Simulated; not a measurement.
Set up this calculation, as the native input.

```yaml
Task: single point
Functional: PBE
Potentials_or_basis: built-in PAW
Cutoff: 800 eV
Density_cutoff: 3200 eV
k_mesh: 6 × 6 × 4
Occupations: fermi-dirac, width 0.05 eV
Spin: no spin polarisation
```

Crystal: SiO2 (Cristobalite).

```
Si O
1.0
     4.98200    0.00000    0.00000
     0.00000    4.98200    0.00000
     0.00000    0.00000    6.96300
Si O
4 8
Direct
  0.79897 0.20103 0.75000
  0.70103 0.70103 0.50000
  0.20103 0.79897 0.25000
  0.29897 0.29897 0.00000
  0.10347 0.23989 0.82187
  0.26011 0.60347 0.07187
  0.89653 0.76011 0.32187
  0.73989 0.39653 0.57187
  0.60347 0.26011 0.92813
  0.76011 0.89653 0.67813
  0.39653 0.73989 0.42813
  0.23989 0.10347 0.17813
```

The input as run:

input.yaml

```yaml
crystal:
  lattice:
    - [4.982, 0.0, 0.0]
    - [0.0, 4.982, 0.0]
    - [0.0, 0.0, 6.963]
  atoms:
    - { symbol: Si, position: [0.79897, 0.20103, 0.75] }
    - { symbol: Si, position: [0.70103, 0.70103, 0.5] }
    - { symbol: Si, position: [0.20103, 0.79897, 0.25] }
    - { symbol: Si, position: [0.29897, 0.29897, 0.0] }
    - { symbol: O, position: [0.10347, 0.23989, 0.82187] }
    - { symbol: O, position: [0.26011, 0.60347, 0.07187] }
    - { symbol: O, position: [0.89653, 0.76011, 0.32187] }
    - { symbol: O, position: [0.73989, 0.39653, 0.57187] }
    - { symbol: O, position: [0.60347, 0.26011, 0.92813] }
    - { symbol: O, position: [0.76011, 0.89653, 0.67813] }
    - { symbol: O, position: [0.39653, 0.73989, 0.42813] }
    - { symbol: O, position: [0.23989, 0.10347, 0.17813] }
hamiltonian:
  xc: pbe
  pseudopotentials: { kind: paw }
kpoints:
  mp_grid: { grid: [6, 6, 4] }
scf:
  occupations: { method: fermi_dirac, width: 0.05 }
basis:
  ecutwfc: "800 eV"
output:
  forces: true
  stress: true
  eigenvalues: true
```

Potentials or basis: built-in PAW.

The run is started by

```sh
$ dft run input.yaml --threads 4 --pin off --max-ram 11264MiB --backend cpu --events-out ev --progress --plain --runs-dir out
```

Results of the run:

```yaml
Pressure: 6.3 GPa
Largest_force: 0.409 eV/Å
Band_gap_on_the_k_mesh: 5.76 eV, direct
```

Caveat: the cell was measured hot, at 340 K.

It took 9.3 s on 4 threads of Arm Neoverse V2 (shared host), peak memory 0.98 GiB.
